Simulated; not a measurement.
# Pa (I4/mmm): single point with PBEsol

Aim: the single point of Pa with PBEsol.

Program: an electronic-structure code. These are calculated values, not measurements. Logs are shortened: lines on timing, memory, paths and dates and some standing lists are left out, and cuts for length are marked.

## 1. The undisturbed crystal

The structure is tetragonal, space group I4/mmm (No. 139). Conventional cell: a = 3.925 Å, b = 3.925 Å, c = 3.238 Å, α = 90.00°, β = 90.00°, γ = 90.00°. Pa (site symmetry 4/mmm) has 10 Pa at 3.21 to 3.24 Å as nearest neighbours.

## 2. Single point, PBEsol (strain_z = 0)

Contents of input.yaml:

```yaml
crystal:
  lattice:
    - [-1.9625, 1.9625, 1.619]
    - [1.9625, -1.9625, 1.619]
    - [1.9625, 1.9625, -1.619]
  atoms:
    - { symbol: Pa, position: [0.0, 0.0, 0.0] }
kpoints:
  mp_grid: { grid: [11, 11, 11] }
scf:
  occupations: { method: fermi_dirac, width: 0.05 }
hamiltonian:
  xc: pbesol
  pseudopotentials: { kind: all_electron, lapw: { basis_error: 0.001 } }
output:
  forces: true
  stress: true
  eigenvalues: true
```

Potentials or basis: all-electron LAPW, scalar-relativistic.

On the command line:

```
$ dft run input.yaml --threads 2 --pin off --max-ram 6144MiB --backend cpu --events-out ev --progress --plain --runs-dir out
```

Standard output:

```text
Warning: RAYON_NUM_THREADS=2 ignored (pool sized by the plan → 2); use --threads N
LAPW: plane waves up to 7.364 Å⁻¹, error target 1.0e-3 eV per atom; small_component_spin mean_spin; Pa in spheres of 1.607 Å, 31 of its electrons in bands, Dirac shells [] (how accurate: hamiltonian.pseudopotentials.lapw.basis_error, Limitations)
band count auto-derived: 25 (N_el = 31.0; filled up to band 16; 20 by the electrons, moments and atoms)
Engine: dft, x86_64-unknown-linux-gnu
Pseudopotentials: kind: all_electron
Pseudopotential: Pa, LAPW, valence charge 31, lapw/all_electron/scalar/gaussian/Pa, Koelling and Harmon's equation, gaussian nucleus
Functional definition: PBEsol
  exchange = pbesol_x
  correlation = pbesol_c
Crystal: 1 atoms, lattice volume = 24.942 Å³
Basis set: ecut = 206.6345524544868 eV, 167 PW (Γ), exchange–correlation at level 2
Bands: 25, of which v1, the nominal top of the filled ones, is band 16 counted from 1 (15 counted from 0)
Symmetry: 16 space group operations
Space group: I4/mmm (ITA 139), of the structure as read, at distance tolerance 2.9e-5 Å
k-points: 126 of 1331
Non-local potential: Pa, projectors of the file, none
Initial density: superposition of atomic densities (chi_scale 0.1, normalization cell)
Initial wavefunctions: plane waves of lowest kinetic energy (no species holds an atomic orbital)
Functional: x = pbesol(κ = 0.804, μ = 0.12345679012345678), c = pbesol(β = 0.046)
iter 1 solved again at ethr=9.95e-4 eV; its pass at ethr=1.00e-1 eV (dr2=3.08e-1 eV) is discarded
SCF iter   1: F=—  HF=-739719.922380 eV  |F-HF|=—  |Δ(HF+E_count)|=         —  Δρ=3.93e-2  dr2=3.09e-1  ethr=9.95e-4  ⟨swp⟩=2.2  Hψ=19302  notcnv=0
preconditioner: auto → Kerker (q_TF=auto, 2.829 Å⁻¹)  [metal: Δε(μ)=0.005 eV  Ē_g=14.392 eV  σ=0.050 eV  W_gap=0.03  n_scr=12 (ndim 8)  ℏωp=24.7 eV  f_vac=0.000  D(μ)=1.60/eV (n_scr^D=16)]
iter 2 solved again at ethr=8.79e-5 eV; its pass at ethr=9.95e-4 eV (dr2=2.73e-2 eV) is discarded
SCF iter   2: F=—  HF=-739717.846926 eV  |F-HF|=—  |Δ(HF+E_count)|=    2.08e0  Δρ=9.63e-3  dr2=2.73e-2  ethr=8.79e-5  ⟨swp⟩=2.0  Hψ=16600  notcnv=0
SCF iter   3: F=—  HF=-739717.664545 eV  |F-HF|=—  |Δ(HF+E_count)|=   1.82e-1  Δρ=1.01e-2  dr2=2.57e-2  ethr=8.79e-5  ⟨swp⟩=2.8  Hψ=10259  notcnv=0
SCF iter   4: F=—  HF=-739717.648717 eV  |F-HF|=—  |Δ(HF+E_count)|=         —  Δρ=3.66e-3  dr2=4.09e-3  ethr=8.30e-5  ⟨swp⟩=2.0  Hψ=8968  notcnv=0
the basis was enlarged: its passes take 662.4 KiB over the memory plan, 2 of 2 planned eigensolver slots
SCF iter   5: F=—  HF=-739717.645038 eV  |F-HF|=—  |Δ(HF+E_count)|=   3.68e-3  Δρ=2.44e-3  dr2=1.74e-3  ethr=1.32e-5  ⟨swp⟩=2.0  Hψ=8986  notcnv=0
SCF iter   6: F=—  HF=-739717.644624 eV  |F-HF|=—  |Δ(HF+E_count)|=   4.14e-4  Δρ=1.44e-3  dr2=6.03e-4  ethr=5.62e-6  ⟨swp⟩=2.0  Hψ=8970  notcnv=0
SCF iter   7: F=—  HF=-739717.644043 eV  |F-HF|=—  |Δ(HF+E_count)|=   5.81e-4  Δρ=4.56e-4  dr2=6.86e-5  ethr=1.94e-6  ⟨swp⟩=2.0  Hψ=8963  notcnv=0
SCF iter   8: F=—  HF=-739717.643953 eV  |F-HF|=—  |Δ(HF+E_count)|=   8.99e-5  Δρ=6.89e-5  dr2=1.77e-6  ethr=2.21e-7  ⟨swp⟩=2.0  Hψ=8974  notcnv=0
SCF iter   9: F=—  HF=-739717.643953 eV  |F-HF|=—  |Δ(HF+E_count)|=   2.52e-7  Δρ=1.17e-5  dr2=4.23e-8  ethr=5.70e-9  ⟨swp⟩=2.0  Hψ=8976  notcnv=0
SCF iter  10: F=-739717.643953 eV  HF=-739717.643953 eV  |F-HF|=9.90e-9  |Δ(HF+E_count)|=   1.31e-7  Δρ=2.25e-6  dr2=1.12e-9  ethr=1.36e-10  ⟨swp⟩=2.0  Hψ=8976  notcnv=0
SCF 1 converged in 10 iterations: F = -739717.643953 eV  dr2 = 1.12e-9
SCF converged after 10 iterations
Free energy (F): -739717.643953 eV
Harris-Foulkes:  -739717.643953 eV  (|F-HF|=9.90e-9)
Internal energy: -739717.623426 eV  (E = F + TS)
E sigma→0 (E₀):  -739717.633690 eV
Entropy (-TS):   -0.020526 eV (-20.526 meV/atom)
Fermi energy:    26.748266 eV
--- Per-component energies (eV) ---
  E_band       = -2014.532260
  E_kinetic    = 887477.792078
  E_xc         = -12507.293067
  E_electrostatic = -1614688.122438  (all electrons and nuclei)
  E_smearing   = -0.020526  (= −TS)
  E_closure    = 0.000000  (closes the sum)
  E_atoms      = -739708.472769  (free atoms, spherical and without spin; not in F)
  Σ components = -739717.643953   (vs F -739717.643953, Δ=0.00e0)
  Basis errors (estimates in eV, not in F): energy 1.5e-4 per atom: plane waves 1.2e-4 (6.3e-5 summed), levels above the bands 6.6e-57, relativity 2.6e-8, radial functions 3.2e-5, core shells 4.0e-8; eigenvalues (radial functions only) 5.1e-7; not estimated: angular momenta, meshes, grids; target (lapw.basis_error) 1.0e-3; muffin-tin radii Pa 1.607 Å
--- Forces (eV/Å), atoms counted from 1 ---
  atom   1  Pa    -0.00000000     0.00000000    -0.00000000
  max |Σ_I F_I| component: 1.97e-31 eV/Å
--- Stress (GPa, compression-positive) ---
       -4.987704       0.000000       0.000000
        0.000000      -4.987704       0.000000
        0.000000       0.000000      -8.084486
  P = ⅓ Tr σ = -6.0200 GPa (-60.200 kbar)
--- Band table (eV; the first three rows and the last of 126) ---
  k-point 0: bands = ["-264.4106", "-167.0638", "-167.0638", "-167.0161", "-63.2780", "-63.2409", "-63.2271", "-63.2271", "-63.2133", "-15.1820", "10.1953", "10.1953", "10.6439", "22.0883", "26.3952", "26.3952", "26.6023", "27.3258", "28.6085", "28.6085", "29.5147", "29.5244", "29.6148", "29.9007", "29.9007"]
  k-point 1: bands = ["-264.4106", "-167.0638", "-167.0638", "-167.0161", "-63.2780", "-63.2407", "-63.2272", "-63.2268", "-63.2134", "-15.1507", "9.7996", "10.2142", "10.5731", "22.5511", "26.1362", "26.3828", "26.9740", "27.3520", "28.5974", "28.6141", "28.9220", "29.5562", "29.5714", "29.8055", "30.9323"]
  k-point 2: bands = ["-264.4106", "-167.0638", "-167.0638", "-167.0161", "-63.2782", "-63.2401", "-63.2272", "-63.2260", "-63.2135", "-15.0655", "8.8640", "10.2650", "10.3880", "23.4301", "26.1423", "26.3516", "27.4013", "27.4300", "28.4179", "28.5957", "28.8742", "29.5517", "29.5533", "29.6662", "32.5034"]
  k-point 125: bands = ["-264.4106", "-167.0638", "-167.0638", "-167.0161", "-63.2798", "-63.2355", "-63.2237", "-63.2237", "-63.2145", "-14.4297", "7.3936", "7.4279", "8.9687", "22.8871", "23.4716", "27.2482", "27.8377", "27.8608", "28.1176", "28.9792", "29.0343", "29.1253", "36.3478", "36.4866", "36.6371"]
```

It took 11 s on 2 threads of AMD EPYC 7R43 (Zen 3), shared host; peak memory 0.38 GiB.

Results:

* Free energy: -739717.6440 eV
* Pressure: -6.0 GPa
* Band gap on the k mesh: none (metal or under the smearing width)

Stress tensor (GPa, compression positive):
```
-4.99  0.00  0.00
 0.00 -4.99  0.00
 0.00  0.00 -8.08
```

Caveat: an open f shell can end in a state above the lowest; spin-orbit coupling is left out, which moves the levels of the heavy elements.
